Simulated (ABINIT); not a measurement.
The system is TiRh.

```xyz
2
Lattice="2.9880 0.0000 0.0000 0.0000 2.9880 0.0000 0.0000 0.0000 3.3500" Properties=species:S:1:pos:R:3 pbc="T T T"
Rh    0.0000    0.0000    0.0000
Ti    1.4940    1.4940    1.6750
```

Base run:

| Property | Result |
| --- | --- |
| Program | ABINIT 10.8.3 (patched build) |
| Functional | revPBE |
| Potentials or basis | JTH PAW PBE v2.0 |
| Cutoff | 517 eV |
| k mesh | 9 × 9 × 8 |
| Occupations | fermi-dirac, width 0.05 eV |
| Spin | no spin polarisation |

Its results: band gap on the k mesh none (metal or under the smearing width); pressure 3.4 GPa.

Problem. The run is repeated on the same cell with these changes: functional from revPBE to WC. What comes out?

Solution. Band gap on the k mesh none (metal or under the smearing width); pressure -5.5 GPa.

WC binds more tightly than revPBE, so the same cell stands under less pressure.

Caveats: the PAW data sets were made with another functional, which shifts forces and pressure a little.

Wall time of the runs with 2 atoms in the input: WC single point, 46 s; revPBE single point, 49 s. They ran on one thread of Arm Neoverse V2. Launch command: `abinit run.abi > log 2>&1`. This isn't a like-for-like benchmark. The hosts were shared, so the times are rough.
